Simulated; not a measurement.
# ScS: how the free axis answers a strain

ScS, Fm-3m, a = 5.218 Å. The structure is a COD entry; whether it is the stable form wasn't checked. The program: PBE, PAW, 420 eV, Γ-centred 12×12×8 mesh on 4 atoms, Gaussian smearing 0.10 eV; no spin polarisation. Series: uniaxial strain along c, with a, b and atoms relaxed; x is the strain in per cent. The axes a, b, c are those of the computed cell (3.690, 3.690, 5.218 Å), along [1 1 0], [-1 1 0], [0 0 1] of the cell named above. y is the change of a in per cent of 3.690 Å.

```tsv
x (%)	y (%)
-4.5	?
-3.0	0.38
-1.5	0.17
0.0	0.00
1.5	-0.19
3.0	-0.35
4.5	-0.50
```

Problem. Fit y = c1 x + c2 x² to the other rows, say what c1 measures, and predict the missing y.

Solution. Least squares on the rows shown. y = −0.1204 x + 0.001844 x². So −c1 = 0.120 is Poisson's ratio for this pair of axes. At x = -4.5 the fit asked for gives 0.58 %. The run gave 0.58 %, the same to the digits shown.

Wall time of the runs with 4 atoms in the input, where recorded: PBE single point, 6.7 s; PBE cell relaxation (6 runs), 30 to 31 s each. They ran on one thread (processor not recorded). The times give a sense of scale, and aren't a controlled comparison. The program was a development build.
